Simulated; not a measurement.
Runs of the unnamed code on Pb. It takes space group Fd-3m (No. 227, cubic). Conventional cell: a = 6.878 Å, b = 6.878 Å, c = 6.878 Å, α = 90.00°, β = 90.00°, γ = 90.00°. Around Pb (site symmetry -43m) lie 4 Pb at 2.98 Å. This isn't the form of Pb at room conditions, which is fcc.

| task | level | cell | cutoff (eV) | smearing | pressure (GPa) | V0 of scaled cells (Å³/atom) | B0 (GPa) |
| --- | --- | --- | --- | --- | --- | --- | --- |
| band structure | BLYP | as given | 231 | fermi-dirac 0.05 eV | (b) | - | - |
| band structure | LDA | the cell as VASP's run set it | 231 | methfessel-paxton 0.2 eV | -0.7 | - | - |
| equation of state | r2SCAN | as given | - | fermi-dirac 0.05 eV | - | 42.05 | 30 |
| band structure | LDA | as given | 231 | fermi-dirac 0.05 eV | -0.7 | - | - |
| single point | r2SCAN+D3(BJ) | cell strained at random at fixed volume | 241 | methfessel-paxton 0.2 eV | (a) | - | - |
| equation of state | PBEsol | as given | - | fermi-dirac 0.05 eV | - | 41.26 | 30 |
| equation of state | LDA | as given | - | fermi-dirac 0.05 eV | - | 39.80 | 34 |
| band structure | PBEsol | as given | 231 | fermi-dirac 0.05 eV | 0.5 | - | - |

Alike in all rows: potentials or basis all-electron LAPW, scalar-relativistic; no spin polarisation; k mesh 7 × 7 × 7; basis error allowed 0.001 eV/atom.

Q: Fill in the values left out.

A: (a) 0.6; (b) 4.6.

Caveats: pairwise dispersion overbinds metals, which lowers pressure and volume (some runs).

Not every run made on this cell is shown here.

Wall-clock times with 2 atoms in the input: LDA band structure (2 runs), 30 to 44 s each; BLYP band structure, 43 s; PBEsol band structure, 44 s; r2SCAN+D3(BJ) single point, 98 s; LDA equation of state, 4.3 min; PBEsol equation of state, 6 min; r2SCAN equation of state, 8.1 min. They ran on one thread of various Arm Neoverse and Intel Xeon processors. The times give a sense of scale, and aren't a controlled comparison. The hosts were shared, so the times are rough. The unnamed code was a development build.
